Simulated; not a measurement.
# How much do the gradients of Ga2H6Se3O12 depend on the method?

Cell: a computed structure from the Materials Project (it need not be an observed phase), taken as it stands.

```cif
data_Ga2H6Se3O12
_symmetry_space_group_name_H-M 'R3c:H'
_symmetry_Int_Tables_number 161
_cell_length_a 9.3893
_cell_length_b 9.3893
_cell_length_c 20.1191
_cell_angle_alpha 90.000
_cell_angle_beta 90.000
_cell_angle_gamma 120.000
loop_
_atom_site_label
_atom_site_type_symbol
_atom_site_symmetry_multiplicity
_atom_site_Wyckoff_symbol
_atom_site_fract_x
_atom_site_fract_y
_atom_site_fract_z
Ga1 Ga 6 a 0.0000 0.0000 0.1231
Ga3 Ga 6 a 0.0000 0.0000 0.3589
H5 H 18 b 0.7783 0.0780 0.4105
H11 H 18 b 0.9110 0.1044 0.4662
Se Se 18 b 0.7214 0.8253 0.7434
O23 O 18 b 0.8636 0.4825 0.3994
O29 O 18 b 0.8191 0.2926 0.5105
O35 O 18 b 0.8038 0.9618 0.8095
O41 O 18 b 0.8602 0.0459 0.4245
```

One atom of each set is listed; the run and its k-mesh use a cell of 46 atoms with edges of 8.62, 8.62, 8.62 Å.

First run. Method: Kohn–Sham DFT, PBE, plane waves and PAW, scalar-relativistic, 420 eV cutoff, Γ-centred 3×3×3 k-points, Fermi–Dirac smearing 0.02 eV.

```csv
site,V_zz (10²¹ V/m²),η
Ga1,0.73,0.00
Ga3,0.62,0.00
H5,3.03,0.14
H11,3.45,0.14
Se,-31.2,0.06
O23,13.51,0.32
O29,14.28,0.33
O35,13.85,0.45
O41,-15.35,0.51
```

Second run. The same atoms and settings, except that the functional is r2SCAN and the cutoff is 500 eV.

Problem. Given the first result, estimate the second.

Solution. 

```
site    V_zz     η  change of V_zz
 Ga1    0.71  0.00           -0.02
 Ga3    0.61  0.00           -0.01
  H5    2.94  0.15           -0.09
 H11    3.36  0.15           -0.09
  Se   -33.1  0.05           -1.91
 O23   14.35  0.30           +0.84
 O29   15.01  0.31           +0.73
 O35   14.56  0.43           +0.71
 O41  -15.69  0.52           -0.34
```

The largest change of V_zz is on Se, from -31.2 to -33.1. In per cent, |V_zz| changes by -3 to -2 on Ga, -3 on H, +6 on Se, +2 to +6 on O (all sites that start above 0.5).

The lattice is static: at room temperature water may turn and average the couplings of its hydrogen.
For the first run: The largest force is 0.3 eV/Å, so the atoms aren't at the calculated equilibrium and relaxing them would move these values.
For the second run: At this cell the r2SCAN pressure is -6 GPa, so with r2SCAN the cell would shrink if it were relaxed. The entry's cell may itself be off. The largest force is 1.1 eV/Å, so the atoms aren't at the calculated equilibrium and relaxing them would move these values.

Time and hardware: of two timed runs behind this (inputs of 46 atoms), the shorter took 56 s of wall time and the longer 1.8 min, on one thread of Intel Xeon 6975P-C (Granite Rapids). Launch command: `dft run input.yaml --threads 1 --pin off --max-ram 2560MiB --backend cpu --events-out ev --progress --plain --runs-dir out`. The hosts were shared with other jobs. The program was a development build.
